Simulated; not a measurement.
Crystal: EuAl2Ge2.

```
CELL_PARAMETERS angstrom
4.21400 0.00000 0.00000
-2.10700 3.64943 0.00000
0.00000 0.00000 7.32000
ATOMIC_POSITIONS crystal
Eu 0.00000 0.00000 0.00000
Ge 0.66667 0.33333 0.73160
Ge 0.33333 0.66667 0.26840
Al 0.66667 0.33333 0.36170
Al 0.33333 0.66667 0.63830
```

```yaml
Program: an electronic-structure code
Task: relaxation of cell and atoms
Functional: PBE
Dispersion: D3(BJ)
Potentials_or_basis: built-in PAW
Cutoff: "420 eV (not typed: the program's choice for these potentials)"
k_mesh: 7 × 7 × 4
Occupations: fermi-dirac, width 0.05 eV
Spin: collinear spin, ferromagnetic start
Starting_moments: "[7.0, 0.0, 0.0, 0.0, 0.0] μB"
```

At the start: volume 22.51 Å³/atom.

**Question.** Where does the relaxation end?

**Answer.** It ends after 5 steps and the volume is 21.44 Å³/atom (-4.8 %); space group P-3m1 (No. 164, to 0.05 Å); moment 6.84 μB per cell.

Step by step:
```csv
step,energy change (eV),largest force (eV/Å),volume (Å³)
1,0.0000,0.3541,112.57
2,-0.1010,0.0374,105.80
3,-0.1045,0.0206,107.34
4,-0.1047,0.0037,107.20
5,-0.1032,0.0038,107.20
```

Final structure:
```
CELL_PARAMETERS angstrom
4.20786 0.00000 0.00000
-2.10393 3.64411 0.00000
0.00000 0.00000 6.99104
ATOMIC_POSITIONS crystal
Eu 0.00000 0.00000 0.00000
Ge 0.66667 0.33333 0.73910
Ge 0.33333 0.66667 0.26090
Al 0.66667 0.33333 0.36742
Al 0.33333 0.66667 0.63258
```

Caveat: the plane-wave basis is chosen anew once the cell has moved, so the energies of steps on either side of that aren't comparable; without U or exact exchange the f levels are misplaced, which can close gaps and shift moments and volumes; pairwise dispersion overbinds metals, which lowers pressure and volume.

The PBE+D3(BJ) cell relaxation behind this (5 atoms in its input) took 56 s on 2 threads of Arm Neoverse V1, with a peak memory of 0.53 GiB. The command was `dft run input.yaml --threads 2 --pin off --max-ram 5632MiB --backend cpu --events-out ev --progress --plain --runs-dir out`. The host was shared, and the program was a development build.
